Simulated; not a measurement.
# SrIr2: the cost of one run

Method: reference: DFT PBE, plane waves, PAW, scalar-relativistic, no spin polarisation.

The COD entry's cell or inner coordinates are ideal or old and differ from later refinements, so a difference from it is no clean test against experiment.

### 1 The starting structure

It takes space group Fd-3m (No. 227, cubic). Conventional cell: a = 7.817 Å, b = 7.817 Å, c = 7.817 Å, α = 90.00°, β = 90.00°, γ = 90.00°. Around Sr (site symmetry -43m) lie 12 Ir at 3.24 Å and 4 Sr at 3.38 Å. Ir (site symmetry -3m) has 6 Ir at 2.76 Å as nearest neighbours.

As a file:

```cif
data_structure
_symmetry_space_group_name_H-M 'Fd-3m:1'
_symmetry_Int_Tables_number 227
_cell_length_a 7.8166
_cell_length_b 7.8166
_cell_length_c 7.8166
_cell_angle_alpha 90.000
_cell_angle_beta 90.000
_cell_angle_gamma 90.000
_cell_volume 477.58
loop_
_atom_site_label
_atom_site_type_symbol
_atom_site_symmetry_multiplicity
_atom_site_Wyckoff_symbol
_atom_site_fract_x
_atom_site_fract_y
_atom_site_fract_z
_atom_site_occupancy
Sr1 Sr 8 b 0.00000 0.00000 0.50000 1
Ir1 Ir 16 c 0.12500 0.12500 0.12500 1
```

### 2 Baseline

File input.yaml:

```yaml
crystal:
  lattice:
    - [0.0, 3.908278, 3.908278]
    - [3.908278, 0.0, 3.908278]
    - [3.908278, 3.908278, 0.0]
  atoms:
    - { symbol: Sr, position: [0.0, 0.0, 0.0] }
    - { symbol: Sr, position: [0.25, 0.25, 0.25] }
    - { symbol: Ir, position: [0.625, 0.625, 0.625] }
    - { symbol: Ir, position: [0.125, 0.625, 0.625] }
    - { symbol: Ir, position: [0.625, 0.625, 0.125] }
    - { symbol: Ir, position: [0.625, 0.125, 0.625] }
  symmetry: { tolerance: 0.0003 }
kpoints:
  mp_grid: { grid: [4, 4, 4], shift: [0, 0, 0] }
magnetization:
  spin_polarized: false
scf:
  occupations: { method: fermi_dirac }
hamiltonian:
  pseudopotentials: { kind: paw }
  xc: pbe
basis:
  ecutwfc: 420
output:
  forces: true
  stress: true
  eigenvalues: true
  write_density: true
  write_potential: true
  elf: true
  volumetric_format: npy
relax:
  max_steps: 40
  cell: {}
```

Run with:

```sh
dft run input.yaml --threads 1 --pin off --max-ram 2560MiB --backend cpu --events-out ev --progress --plain --runs-dir out
```

Q: Estimate wall time and peak memory on 1 thread of Intel Xeon Platinum 8375C at 2.90GHz (Ice Lake), shared host.

About 15 s, with a peak of 0.46 GiB.
